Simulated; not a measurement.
# Two-dimensional strain map in RbCl

Method: DFT PBEsol, scalar-relativistic, plane waves, PAW. Settings: plane waves to 420 eV, k-mesh 6×6×6 (Γ-centred), Gaussian smearing 0.05 eV. No spin polarisation. Energies are free energies at this smearing, counted from the undisturbed cell; pressure is positive in compression.

The starting cell (as given, not relaxed at this level; it stands at -0.7 GPa; this CsCl-type form isn't the usual structure):

```
Rb Cl
1.0
     3.93597    0.00000    0.00000
     0.00000    3.93597    0.00000
     0.00000    0.00000    3.93597
Rb Cl
1 1
Direct
  0.00000 0.00000 0.00000
  0.50000 0.50000 0.50000
```

The cell is strained by p along both x and y and by q along z, fractional coordinates fixed. Points are written (p, q).

p was sampled at -0.080, -0.040, 0.000, 0.040, 0.080 and q at -0.080, -0.040, 0.000, 0.040, 0.080.

Task: Where on the computed points is the energy highest, and how high?

Result: At (-0.080, -0.080): 101.6 meV/atom.

Task: Away from (0, 0), which computed point is lowest?

Result: (0.000, -0.040): 1.3 meV/atom.

The map, in meV/atom:

```
 p \ q  -0.080  -0.040  0.000  0.040  0.080
-0.080   101.6    65.1   47.8   47.0   60.5
-0.040    35.7    12.0    5.0   11.8   30.8
 0.000    17.3     1.3    0.0   11.0   32.3
 0.040    33.8    21.6   22.9   35.3   56.9
 0.080    75.8    64.6   66.2   78.1   98.5
```

Cost: 25 of the runs behind this (PBEsol single point; inputs of 2 atoms) took 0.92 to 2 s of wall time each (median 1.7 s), on one thread (processor not recorded). The program was a development build.
